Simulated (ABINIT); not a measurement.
HgTe, 6 atoms in the cell. The structure is trigonal, space group P3_121 (No. 152). The conventional cell has a = 4.655 Å, b = 4.655 Å, c = 10.423 Å, α = 90.00°, β = 90.00°, γ = 120.00°. Hg (site symmetry 2) has 2 Te at 2.72 Å as nearest neighbours. Te (site symmetry 2) is surrounded by 2 Hg at 2.72 Å. Measurements of this composition are mostly on another form, of space group No. 216.

* Program: ABINIT 10.8.3 (patched build)
* Task: band structure
* Functional: TB-mBJ
* Potentials or basis: JTH PAW LDA v2.0
* Cutoff: 626 eV
* k mesh: 5 × 5 × 2
* Occupations: fermi-dirac, width 0.05 eV
* Spin: no spin polarisation
* Fine-grid cutoff: 1224.51 eV

Potentials or basis: JTH PAW LDA v2.0.

Command:

```sh
$ mpirun --bind-to none -np 4 abinit run.abi > log 2>&1
```

Hardware: 4 MPI ranks on Arm Neoverse V2, with other jobs on the host.

Question: How long does it take, and how much memory?

Answer: Wall time 21 min on 4 MPI ranks on Arm Neoverse V2, on a shared host, peak memory 1.4 GiB a rank. Counts: scf iterations 64, mpi ranks 4, k points 10, bands 33, plane waves 6976.
